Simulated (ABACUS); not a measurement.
HfSeS:

```
Hf Se S
1.0
     3.70204    0.00000    0.00000
    -1.85102    3.20606    0.00000
     0.00000    0.00000    6.28316
Hf Se S
1 1 1
Direct
  0.00000 0.00000 0.98812
  0.33333 0.66667 0.24248
  0.66667 0.33333 0.76939
```

The cell comes from a database or a generator and needn't be the stable form of this composition.

* Program: ABACUS 3.10.1
* Task: single point
* Functional: PBE
* Potentials or basis: PseudoDojo NC SR 0.4.1 PBE standard
* Cutoff: 1184 eV
* Density cutoff: 4735 eV
* Basis: plane waves
* k mesh: 8 × 8 × 5
* Occupations: fermi-dirac, width 0.05 eV
* Spin: no spin polarisation

On this cell: pressure 1.8 GPa; largest force 0.316 eV/Å; band gap on the k mesh 0.82 eV, indirect (least direct gap 1.65 eV).

The same run follows on a disturbed copy (atoms moved at random, drawn with an rms of 0.05 Å):

```
CELL_PARAMETERS angstrom
3.70204 0.00000 0.00000
-1.85102 3.20606 0.00000
0.00000 0.00000 6.28316
ATOMIC_POSITIONS crystal
Hf 0.00056 0.00069 0.98486
Se 0.34013 0.67782 0.24726
S 0.68580 0.34842 0.76137
```

Question: What changes?

Answer: The energy moves by +1.5 meV/atom; pressure -0.2 GPa; largest force 0.248 eV/Å; band gap on the k mesh 0.67 eV, indirect (least direct gap 1.60 eV).

Forces on the atoms (eV/Å):
```
Hf   0.072  0.125  0.101
Se   0.090  0.005 -0.231
S   -0.162 -0.131  0.130
```

Stress tensor (GPa, compression positive):
```
-0.26 -0.27  0.79
-0.27  0.11  0.41
 0.79  0.41 -0.36
```

Caveats: spin-orbit coupling is left out, which moves the levels of the heavy elements; an odd mesh through Γ misses points on the zone boundary, where band edges often lie; this functional lacks dispersion, which binds the layers, so the pressure and a relaxed spacing across them are unreliable (some runs).

Timing: of two timed runs behind this (PBE single point; inputs of 3 atoms), the shorter took 45 s of wall time and the longer 2.6 min, on 4 MPI ranks of Intel Xeon Platinum 8259CL (Skylake/Cascade Lake). Launch command: `OMP_NUM_THREADS=1 mpirun -np 4 abacus > log`. The hosts were shared with other jobs.
